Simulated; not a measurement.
BiPd: course of a relaxation

The calculation used an electronic-structure code, DFT PBEsol, scalar-relativistic, plane waves, PAW. (420 eV cutoff, 12×12×10 k-mesh, Gaussian smearing of 0.10 eV, no spin polarisation)

What was changed: uniaxial strain along c, with a, b and atoms relaxed: +1.5 %.

Spin–orbit coupling is left out, which can shift energies with elements as heavy as these.

Command:

```bash
dft run input.yaml --threads 1 --pin off --max-ram 2560MiB --backend cpu --events-out ev --progress --plain --runs-dir out
```

Input:

```yaml
crystal:
  lattice:
    - [4.2386026338, 0.0, 0.0]
    - [-2.1193013169, 3.6707375574, 0.0]
    - [0.0, 0.0, 5.7271393379]
  atoms:
    - { symbol: Bi, position: [0.3333333333, 0.6666666667, 0.25] }
    - { symbol: Bi, position: [0.6666666667, 0.3333333333, 0.75] }
    - { symbol: Pd, position: [0.0, 0.0, 0.0] }
    - { symbol: Pd, position: [0.0, 0.0, 0.5] }
basis:
  ecutwfc: 420
kpoints:
  mp_grid: { grid: [12, 12, 10] }
hamiltonian:
  xc: pbesol
scf:
  occupations: { method: gaussian, width: 0.1 }
output:
  forces: true
  stress: true
  eigenvalues: true
relax:
  adjacent_minimum: "off"
  f_tol: 0.008
  max_steps: 40
  cell: { stress_tol: 0.015, fix: [c, angles] }
```

F is the free energy. Steps run on the plane waves of an earlier cell, but the last one, and at times one on the way, on a freshly chosen basis, so a repeated geometry can differ a little in energy. The held parts of the cell keep their stress, so P needn't end at zero.

Steps:

```
step F − F(1) (eV) largest force component (eV/Å) V (Å³/atom) P (GPa)
   1         0.0000                           0.000       22.277    -0.81
   2         0.0002                           0.000       22.038     0.32
   3        -0.0008                           0.000       22.174    -0.33
   4        -0.0007                           0.000       22.174    -0.33
```

Relaxed structure:

```
CELL_PARAMETERS angstrom
4.22882 0.00000 0.00000
-2.11441 3.66226 0.00000
0.00000 0.00000 5.72714
ATOMIC_POSITIONS crystal
Bi 0.33333 0.66667 0.25000
Bi 0.66667 0.33333 0.75000
Pd 0.00000 0.00000 0.00000
Pd 0.00000 0.00000 0.50000
```

The structure is hexagonal, space group P6_3/mmc (No. 194). Conventional cell: a = 4.229 Å, b = 4.229 Å, c = 5.727 Å, α = 90.00°, β = 90.00°, γ = 120.00°. Bi (site symmetry -6m2) has 6 Pd at 2.83 Å as nearest neighbours. Pd (site symmetry -3m) is surrounded by 6 Bi at 2.83 Å and 2 Pd at 2.86 Å.

The run converged. The run took 2.6 min on 1 thread of Intel(R) Xeon(R) Platinum 8259CL CPU @ 2.50GHz (Skylake/Cascade Lake), on a shared host, peak memory 0.92 GiB.